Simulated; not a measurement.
# Donors, acceptors and traps in SnO₂ (Pnnm)

Plane-wave DFT, PBE, scalar-relativistic PAW potentials, cutoff 420 eV, no spin-orbit coupling; collinear spin where a cell may carry moments. Host SnO₂ (Pnnm)*, Kohn–Sham gap 0.68 eV. Supercells of the given numbers of host atoms, atoms relaxed at the host's cell, one site and start each; cells this small leave errors of tenths of an eV. Charged cells carry image-charge and alignment terms; levels count from the valence band top. A star marks a structure that wasn't matched here to a measured phase, so it may never have been made and needn't be stable; unstarred phases aren't always the most stable ones.

```csv
defect,host atoms,levels between neighbouring charges (eV)
Co on a Sn site (a),48,"(+1/0) at the valence top, (0/-1) over the conduction bottom"
Mg on a Sn site (a),48,"(0/-1) under the valence top, (-1/-2) 0.40"
Si on a Sn site (a),48,"(+1/0) under the valence top, (0/-1) over the conduction bottom"
Ti on a Sn site (a),48,"(+1/0) under the valence top, (0/-1) over the conduction bottom"
Zr on a Sn site (a),48,"(+1/0) under the valence top, (0/-1) over the conduction bottom"
```

Problem. Which charge does each defect take with the Fermi level 0.1 eV inside either band edge, and what does it do to the carriers?

Solution. A charge q is lowest where E(q) + qE_F is least, so a level marks the Fermi energy at which two charges cost the same; where a level to a lower charge lies under the one before it, the charge between is skipped.
- Co on a Sn site (a): 0 near the valence top, 0 near the conduction bottom; neutral across this gap.
- Mg on a Sn site (a): -1 near the valence top, -2 near the conduction bottom; multiple acceptor, with at least one deep level in the gap and its lowest level within 0.2 eV of the valence band or below it (the potential alignment is flagged as doubtful, which leaves tenths of an eV).
- Si on a Sn site (a): 0 near the valence top, 0 near the conduction bottom; neutral across this gap.
- Ti on a Sn site (a): 0 near the valence top, 0 near the conduction bottom; neutral across this gap.
- Zr on a Sn site (a): 0 near the valence top, 0 near the conduction bottom; neutral across this gap.

Only the charges computed compete, so others of either sign may be missing and a defect may be amphoteric. A level outside the gap means that the carrier costs less in a host band than on the defect. Shallow levels can't be resolved in cells this small, and a functional that widens the gap moves the band edges away from deep levels, so a level near an edge here may be deep in the real crystal. Semilocal functionals also spread out holes that halides and oxides trap on one or two anions, so an impurity found neutral here can still trap a hole.

Cost: about 190 core-minutes for the runs cited, on Arm Neoverse V1, Intel Xeon Platinum 8488C (Sapphire Rapids) (shared hosts).